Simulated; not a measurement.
The system is TaSe2.

```
CELL_PARAMETERS angstrom
3.50985 0.00000 0.00000
-1.75492 3.03962 0.00000
0.00000 0.00000 6.59960
ATOMIC_POSITIONS crystal
Ta 0.00000 0.00000 0.00000
Se 0.33333 0.66667 0.24661
Se 0.66667 0.33333 0.75339
```

The cell is a database's computed one.

```yaml
Program: an electronic-structure code
Task: relaxation of cell and atoms
Functional: RPBE
Dispersion: D4
Potentials_or_basis: built-in PAW
Cutoff: "420 eV (not typed: the program's choice for these potentials)"
k_mesh: 9 × 9 × 4
Occupations: fermi-dirac, width 0.05 eV
Spin: no spin polarisation
```

At the start: volume 23.47 Å³/atom.

Task: How do energy, volume and symmetry change on relaxing?

Result: It ends after 8 steps and the volume is 20.80 Å³/atom (-11.4 %); space group P-3m1 (No. 164, to 0.05 Å).

The path:
```tsv
step	energy change (eV)	largest force (eV/Å)	volume (Å³)
1	0.0000	0.3802	70.41
2	-0.0489	0.6160	62.28
3	-0.1082	0.0960	63.55
4	-0.1122	0.0085	61.91
5	-0.1127	0.0354	62.37
6	-0.1128	0.0116	62.45
7	-0.1128	0.0001	62.41
8	-0.1120	0.0003	62.41
```

Final structure:
```yaml
crystal:
  lattice:
    - [3.43018, 0.00000, 0.00000]
    - [-1.71509, 2.97062, 0.00000]
    - [0.00000, 0.00000, 6.12515]
  atoms:
    - { symbol: Ta, position: [0.00000, 0.00000, 0.00000] }
    - { symbol: Se, position: [0.33333, 0.66667, 0.27397] }
    - { symbol: Se, position: [0.66667, 0.33333, 0.72603] }
```

Caveat: the plane-wave basis is chosen anew once the cell has moved, so the energies of steps on either side of that aren't comparable; the PAW data sets come from PBE, with cores solved anew for the run's functional, which leaves a small shift of forces and pressure.

Cost: the RPBE+D4 cell relaxation behind this (3 atoms in its input) took 53 s (wall time) on 2 threads of AMD EPYC (Zen 3), with a peak memory of 0.43 GiB. Command: `dft run input.yaml --threads 2 --pin off --max-ram 5632MiB --backend cpu --events-out ev --progress --plain --runs-dir out`. The host was shared with other jobs. The program was a development build.
